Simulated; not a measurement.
SnO2 under changes of volume

One of the cells (11.371 Å³/atom); the others are scaled copies at fixed shape and fractional positions:

```
Sn O
1.0
     0.00000    2.57415    2.57415
     2.57415    0.00000    2.57415
     2.57415    2.57415    0.00000
Sn O
1 2
Direct
  0.00000 0.00000 0.00000
  0.75000 0.75000 0.75000
  0.25000 0.25000 0.25000
```

Measurements of this composition are mostly on another form, of space group No. 136.

* Program: an electronic-structure code
* Functional: r2SCAN
* Potentials or basis: all-electron LAPW, scalar-relativistic
* Cutoff: 318 eV (chosen from the basis error)
* Basis error allowed: 0.002 eV/atom
* k mesh: 9 × 9 × 9
* Occupations: fermi-dirac, width 0.05 eV
* Spin: no spin polarisation

```tsv
volume (Å³/atom)	energy over the lowest point (meV/atom)	pressure (GPa)	gap on the mesh (eV)
10.689	1.20	3.3	1.09
10.916	0.00	-1.5	0.86
11.144	?	?	?
11.371	16.38	-9.7	0.44
11.599	32.60	-13.0	0.24
11.826	53.20	-15.9	none
12.054	77.74	-18.6	none
```

Task: What does the run at 11.144 Å³/atom give?

Result: Energy over the lowest point 5.32 meV/atom; pressure -5.9 GPa; gap on the mesh 0.65 eV.

Worked out: A Birch-Murnaghan fit of order 3 (a polynomial in V^(-2/3)) to the other rows has its minimum at 10.84 Å³/atom with B0 = V·E''(V) = 229 GPa and B' = 5.1. It gives 5.33 meV/atom at 11.144 Å³/atom, against the run's 5.32, and -dE/dV = -5.9 GPa, against -5.9.

Energies are extrapolated to zero smearing.

Caveats: spin-orbit coupling is left out, which moves the levels of the heavy elements (some runs); an odd mesh through Γ misses points on the zone boundary, where band edges often lie (some runs).

A gap of «none» marks a metal or a gap under the smearing width.

Cost: 7 timed runs behind this (r2SCAN single point; inputs of 3 atoms) took 5.2 to 8.5 s of wall time each (median 6.7 s), on 2 threads of AMD EPYC 7R13 (Zen 3). Launch command: `dft run input.yaml --threads 2 --pin off --max-ram 6144MiB --backend cpu --events-out ev --progress --plain --runs-dir out`. The hosts were shared, and the program was a development build.
